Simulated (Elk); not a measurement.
# CuAu with the speed of light scaled

```yaml
crystal:
  lattice:
    - [2.81075, 0.00000, 0.00000]
    - [0.00000, 2.81075, 0.00000]
    - [0.00000, 0.00000, 3.68500]
  atoms:
    - { symbol: Cu, position: [0.50000, 0.50000, 0.50000] }
    - { symbol: Au, position: [0.00000, 0.00000, 0.00000] }
```

The cell is entry 1510113 of the Crystallography Open Database, unrelaxed.

Level of theory: DFT with PBE, scalar-relativistic, in Elk 11.2.3 (with local patches); a Γ-centred 11×11×9 k mesh, Fermi–Dirac smearing of 0.054 eV, R·Kmax = 7.5, lmax = 8, sphere radii Cu 2.16, Au 2.52 bohr, no spin polarisation. all-electron APW+lo with Dirac cores.

Spin–orbit coupling is left out of the bands (the Dirac cores keep it), which matters for the heavy atoms. Elk's basis wasn't converged run by run.

The speed of light is multiplied by the factor in the first column at a fixed cell: 100 is the non-relativistic limit, and factors under 1 make relativity stronger than in nature. Core levels are depths below the Fermi level (valence top where gapped); d and s states are counted within 12 eV under the Fermi level.

```json
{"c/c0": "0.75", "N(EF), interpolated DOS (states/eV/atom)": "0.34", "Au 5s (eV)": "?", "Au 4p splitting (eV)": "225.23", "centre of filled d (eV)": "-3.34", "filled s in the sphere (e)": "0.95", "sphere electrons − Z, Au": "-1.367"}
{"c/c0": "1", "N(EF), interpolated DOS (states/eV/atom)": "0.26", "Au 5s (eV)": "105.9", "Au 4p splitting (eV)": "97.17", "centre of filled d (eV)": "-4.43", "filled s in the sphere (e)": "0.57", "sphere electrons − Z, Au": "-1.433"}
{"c/c0": "2", "N(EF), interpolated DOS (states/eV/atom)": "0.24", "Au 5s (eV)": "86.9", "Au 4p splitting (eV)": "19.83", "centre of filled d (eV)": "-5.25", "filled s in the sphere (e)": "0.41", "sphere electrons − Z, Au": "-1.440"}
{"c/c0": "5", "N(EF), interpolated DOS (states/eV/atom)": "0.24", "Au 5s (eV)": "82.7", "Au 4p splitting (eV)": "3.02", "centre of filled d (eV)": "-5.48", "filled s in the sphere (e)": "0.38", "sphere electrons − Z, Au": "-1.437"}
{"c/c0": "100", "N(EF), interpolated DOS (states/eV/atom)": "0.24", "Au 5s (eV)": "81.9", "Au 4p splitting (eV)": "0.01", "centre of filled d (eV)": "-5.53", "filled s in the sphere (e)": "0.37", "sphere electrons − Z, Au": "-1.437"}
```

**Question.** What belongs in the row "0.75", column "Au 5s (eV)"?

**Answer.** 137.1.

**Question.** How does the Au 4p splitting scale with c?

**Answer.** From c/c0 = 0.75 to 5 it falls from 225.23 to 3.02 eV, a power of c^-2.27. First-order theory gives c^−2; the excess comes from higher orders in (Z/c)², which pull the p1/2 state in.

Timing: 5 timed runs behind this (inputs of 2 atoms) took 53 to 64 s of wall time each (median 55 s), on one thread of Arm Neoverse V1. Launch command: `OMP_NUM_THREADS=1 elk`. The hosts were shared with other jobs.
